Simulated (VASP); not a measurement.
**GaAs: single point with PBE**

The system is GaAs.

```
CELL_PARAMETERS angstrom
3.99359 0.00000 0.00000
-1.99680 3.45855 0.00000
0.00000 0.00000 6.58611
ATOMIC_POSITIONS crystal
As 0.66667 0.33333 0.87402
As 0.33333 0.66667 0.37402
Ga 0.66667 0.33333 0.49998
Ga 0.33333 0.66667 0.99998
```

Measurements of this composition are mostly on another form, of space group No. 216.

```json
{
  "Program": "VASP 6.6.1",
  "Task": "single point",
  "Functional": "PBE",
  "Potentials or basis": "VASP PAW PBE potentials, release 64 (As, Ga_d)",
  "Cutoff": "520 eV",
  "k mesh": "8 × 8 × 4",
  "Occupations": "gaussian, width 0.013 eV",
  "Spin": "no spin polarisation",
  "Further INCAR settings": "ALGO = Normal; EDIFF = 1e-06; NBANDS = 26"
}
```

```yaml
Pressure: 2.9 GPa
Largest_force: 0.015 eV/Å
Band_gap_on_the_k_mesh: 0.47 eV, direct
```

Forces on the atoms (eV/Å):
```
As   0.000  0.000 -0.015
As   0.000  0.000 -0.015
Ga   0.000  0.000  0.015
Ga   0.000  0.000  0.015
```

Stress tensor (GPa, compression positive):
```
2.95 0.00 0.00
0.00 2.95 0.00
0.00 0.00 2.84
```

Levels at points of the mesh, in eV from the valence-band top:
| k point | band 15 | band 16 | band 17 | band 18 | band 19 | band 20 | band 21 | band 22 |
| --- | --- | --- | --- | --- | --- | --- | --- | --- |
| (0.00, 0.00, 0.00) | -1.25 | -0.18 | 0.00 | 0.00 | 0.47 | 0.71 | 3.48 | 3.48 |
| (0.50, 0.00, 0.00) | -4.11 | -2.72 | -2.42 | -1.22 | 1.32 | 2.29 | 3.79 | 4.55 |
| (0.00, 0.00, 0.50) | -0.71 | -0.71 | -0.71 | -0.71 | 1.43 | 1.43 | 4.29 | 4.29 |
| (0.50, 0.00, 0.50) | -2.21 | -2.21 | -2.09 | -2.09 | 1.28 | 1.28 | 2.91 | 2.91 |

Wall time 62 s on 1 thread of Intel(R) Xeon(R) Platinum 8559C (Emerald Rapids) (shared host), peak memory 0.22 GiB.

A k mesh can miss the band edges. A hybrid or GW would open this gap; PBE tends to underestimate it.
